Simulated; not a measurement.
# Hf, one cell by several methods

```yaml
crystal:
  lattice:
    - [3.19238, 0.00000, 0.00000]
    - [-1.59619, 2.76469, 0.00000]
    - [0.00000, 0.00000, 5.04504]
  atoms:
    - { symbol: Hf, position: [0.33333, 0.66667, 0.25000] }
    - { symbol: Hf, position: [0.66667, 0.33333, 0.75000] }
```

Atom numbers follow the list: Hf1, Hf2.

Structure from Materials Project entry mp-103 (possibly hypothetical), not relaxed further.

No spin–orbit coupling, which matters for the heavy atoms here.

All numbers are computed: DFT, r2SCAN, PAW with the program's default frozen-core files, scalar-relativistic; DFT, r2SCAN, all-electron PAW with datasets made for the crystal, scalar-relativistic; DFT, r2SCAN, all-electron LAPW, scalar-relativistic.

For PAW: a Γ-centred 12×12×7 k mesh, Fermi–Dirac smearing of 0.05 eV, cutoff 500 eV, no spin polarisation; the PAW files were made with PBE, and the program remakes their frozen cores for this functional. The crystal-made all-electron datasets (AE datasets) take a cutoff of 400 eV at this cell. LAPW targets a basis error of 0.5 meV/atom. The runs share mesh, smearing and spin set-up. Plane-wave (PAW) pressures include the program's estimate of the Pulay term.

Stress and pressure are positive in compression.

Spin–orbit coupling is left out, which moves gradients at and beside heavy atoms by some per cent and at worst by a factor of two.

In a metal, gradients converge slowly with the k mesh: the values move by tens of per cent from one mesh to another, at times in sign, so only the comparison on one mesh counts.

Levels count from the Fermi level.

```tsv
quantity	PAW	AE datasets	LAPW
pressure (GPa)	0.48	0.49	0.48
stress xx (GPa)	0.51	0.52	0.51
stress zz (GPa)	0.43	0.44	0.43
highest filled level at A (eV)	-5.691	-5.689	-5.689
lowest empty level at A (eV)	0.149	0.150	0.150
highest filled level at Γ (eV)	-3.873	-3.871	-3.871
lowest empty level at Γ (eV)	0.464	0.466	0.465
highest filled level at K (eV)	-1.593	-1.594	-1.594
lowest empty level at K (eV)	0.435	0.435	0.435
field gradient Vzz at Hf1 (10²¹ V/m²)	8.81	8.81	–
```

PAW's pressure differs from the LAPW value by about 0.01 GPa or less.

Cost: 3 timed runs behind this (inputs of 2 atoms) took 43 to 75 s of wall time each, on one thread of Arm Neoverse V1. Launch command: `dft run input.yaml --threads 1 --pin off --max-ram 2048MiB --backend cpu --events-out ev --progress --plain --runs-dir out`. The hosts were shared, so the times are rough. The program was a development build.
